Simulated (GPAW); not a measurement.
**Moving the functional in TiSeS**

```xyz
3
Lattice="3.4883 0.0000 0.0000 -1.7441 3.0209 0.0000 0.0000 0.0000 6.1819" Properties=species:S:1:pos:R:3 pbc="T T T"
Se    1.7441    1.0070    1.5035
Ti    0.0000    2.0140    6.0952
S     0.0000    0.0000    4.7651
```

The cell comes from a database or a generator and needn't be the stable form of this composition.

Kept alike: task band structure; k mesh 7 × 7 × 4; occupations fermi-dirac, width 0.05 eV; no spin polarisation. Program: GPAW, potentials by row: the program's PAW data sets (release 1.2.1) made for this functional (LDA); PAW data sets generated for this functional (PBEsol); GPAW PAW data sets (gpaw-data 1.2.1) (r2SCAN on files made for PBE), cutoff 600 eV. The mesh is that of the run's cell of 3 atoms. No spin-orbit coupling.

| run | pressure (GPa) |
| --- | --- |
| A | 0.01 |
| B | -5.20 |
| C | -2.75 |

Pressure is positive in compression; the values hold the error of the finite cutoff, so their zero can differ a little from the energy's minimum. For a metal such a mesh leaves the last digits unconverged.

**Question.** The runs differ in the functional (and the potentials named above) alone: LDA; PBEsol; r2SCAN. Which run is which?

**Answer.** Run A is r2SCAN; run B is LDA; run C is PBEsol. The pressure runs from -5.20 (LDA) to 0.01 GPa (r2SCAN).

Wall times with 3 atoms in the input: LDA band structure, 1.9 min on one thread of Arm Neoverse N1; PBEsol band structure, 2 min on one thread of Arm Neoverse N1; r2SCAN band structure, 2.8 min on one thread of Arm Neoverse V2. Each time covers all that its run computed. The hosts were shared, so the times are rough.
